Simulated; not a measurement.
A point defect in CdTe

All numbers below come from an electronic-structure code, DFT PBE, scalar-relativistic, plane waves, PAW. Run with 420 eV cutoff, 2×2×2 k-mesh, Gaussian smearing of 0.01 eV, collinear spin in charge 0 alone.

Host crystal, relaxed:

```xyz
2
Lattice="0.0000 3.3096 3.3096 3.3096 0.0000 3.3096 3.3096 3.3096 0.0000" Properties=species:S:1:pos:R:3 pbc="T T T"
Cd    0.0000    0.0000    0.0000
Te    4.9644    4.9644    4.9644
```

Supercell of 54 atoms, rows in host cell vectors: 0 3 0; 0 0 3; 3 0 0. Atoms relax at the host's cell from a start displaced at random by 0.06 Å near the defect, so other minima may exist. The cell is small, so energies carry finite-size errors of tenths of an eV. The host's Kohn–Sham gap is 0.58 eV. Atoms are taken from and returned to the elements' standard states. Charged cells are corrected for image charges with the computed static dielectric tensor (mean 12.6) and aligned with the host's potential at far atoms (alignment terms reach 0.15 eV; the program doubts the alignment in some charges, where it is up to 0.15 eV). No band-filling term is added, and the Fermi level counts from the host's valence band top.

Spin-orbit coupling is left out, which matters for the bands and energies of heavy elements. Starting moments were lost in some runs.

The defect is a foreign atom on a Te site at (0.750, 0.750, 0.750) of the host cell.

```tsv
charge	E_f at the valence band top (eV)	over the neutral state (eV)	moment (μB)	largest move (Å)	atoms near the site
0	3.70	0.00	0.00	0.64	4 Cd at 2.23 Å
-1	3.77	0.06	0.00	0.63	4 Cd at 2.23 Å
```

Among the charges computed the stable one is 0 at the valence band top, changing to -1 at 0.06 eV. In charge 0 the cell has partly filled bands: a level of the defect may be part filled, the carrier may sit in the host's bands, or levels may cross between the k points, so transitions that involve it are doubtful. Without the alignment that the program doubts, the level (0/-1) would lie at -0.09 eV, outside the gap, so these runs don't decide whether the defect changes charge there.

Task: Which element is it? Judge by the nearest distance in charge 0 and covalent radii.
A. In
B. N
C. As
D. Al
E. Nb

Result: B. The nearest neighbour is Cd at 2.23 Å, and the summed covalent radii with Cd are 2.65 Å for Al, 2.63 Å for As, 2.86 Å for In, 2.15 Å for N, 3.08 Å for Nb, so N fits best. Bonds can miss such sums by a tenth of an ångström or more.

Cost: 3 runs of about 8.1 core-hours in all, on Intel Xeon Platinum 8259CL (Skylake/Cascade Lake) (shared hosts).